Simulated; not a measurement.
Relax this structure to zero stress and force, keeping its symmetry:

```
CELL_PARAMETERS angstrom
3.68200 0.00000 0.00000
0.00000 3.68200 0.00000
0.00000 0.00000 3.68200
ATOMIC_POSITIONS crystal
Y 0.50000 0.50000 0.50000
Hg 0.00000 0.00000 0.00000
```

Theory: DFT r2SCAN, scalar-relativistic, plane waves, PAW.

Cutoff 500 eV; k points 12×12×12 on the computed 2-atom cell (Γ-centred); Gaussian smearing, width 0.10 eV; no spin polarisation.

**Question.** What does it relax to?

**Answer.** The volume increases by 0.46 Å³/atom to 25.42 Å³/atom, and the energy falls by 1.9 meV/atom. Final structure:
```cif
data_structure
_symmetry_space_group_name_H-M 'Pm-3m'
_symmetry_Int_Tables_number 221
_cell_length_a 3.7046
_cell_length_b 3.7046
_cell_length_c 3.7046
_cell_angle_alpha 90.000
_cell_angle_beta 90.000
_cell_angle_gamma 90.000
_cell_volume 50.84
loop_
_atom_site_label
_atom_site_type_symbol
_atom_site_symmetry_multiplicity
_atom_site_Wyckoff_symbol
_atom_site_fract_x
_atom_site_fract_y
_atom_site_fract_z
_atom_site_occupancy
Y1 Y 1 b 0.50000 0.50000 0.50000 1
Hg1 Hg 1 a 0.00000 0.00000 0.00000 1
```

Spin–orbit coupling is left out, which can shift energies with elements as heavy as these.

Run time: a run of the r2SCAN cell relaxation behind this (2 atoms in its input) took 46 s of wall time on one thread of Arm Neoverse V1, with a peak memory of 0.49 GiB. Command: `dft run input.yaml --threads 1 --pin off --max-ram 2560MiB --backend cpu --events-out ev --progress --plain --runs-dir out`. The host was shared with other jobs. The program was a development build.
